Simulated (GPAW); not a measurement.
Runs of GPAW 26.7.0 on Ni. It takes space group Fm-3m (No. 225, cubic). The conventional cell has a = 3.475 Å, b = 3.475 Å, c = 3.475 Å, α = 90.00°, β = 90.00°, γ = 90.00°. Ni (site symmetry m-3m) has 12 Ni at 2.46 Å as nearest neighbours. 

```tsv
task	level	potentials or basis	cell	k mesh	smearing	band path	band points	eigensolver	optimizer	fmax	gap on the mesh (eV)	pressure (GPa)	moment (μB)
single point	RPBE	the program's PAW data sets (release 1.2.1) made for this functional, pw	as given	13 × 13 × 13	gaussian 0.02 eV	-	-	-	-	-	none	17.0	0.64
single point	PBE	GPAW PAW data sets (gpaw-data 1.2.1), pw	as given	13 × 13 × 13	gaussian 0.011 eV	-	-	-	-	-	none	10.5	0.64
band structure	RPBE	the program's PAW data sets (release 1.2.1) made for this functional, pw	as given	13 × 13 × 13	fermi-dirac 0.05 eV	GXWKGLUWLK,UX	60	-	-	-	-	17.1	(a)
relaxation of cell and atoms	BLYP+D4	PAW data sets generated in the run's folder for this functional, pw	relaxed	13 × 13 × 13	fermi-dirac 0.05 eV	-	-	davidson	BFGS	0.01 eV/Å	none	0.1	(b)
```

Alike in all rows: spin collinear, ferromagnetic start; cutoff (eV) 600.

**Question.** Fill in the values left out.

**Answer.** (a) 0.63; (b) 0.62.

Caveats: the stock nickel data set gives pressures a few GPa off other programs; so large a pressure means that the cell lies far from this level's equilibrium, or that cutoff or potentials fall short (some runs); each step starts from the last one's moments, so a moment once lost doesn't come back (some runs); the real-space grid changes only in steps as the cell moves (some runs); pairwise dispersion overbinds metals, which lowers pressure and volume (some runs).

A k mesh can miss the band edges.

A gap of «none» marks a metal or a gap under the smearing width.

Not every run made on this cell is shown here.

Wall-clock times: RPBE single point, 16 s; PBE single point, 18 s; RPBE band structure, 25 s; BLYP+D4 cell relaxation, 44 s. They ran on one thread of Arm Neoverse V2 or Intel Xeon Platinum 8488C (Sapphire Rapids). This isn't a like-for-like benchmark. The hosts were shared with other jobs.
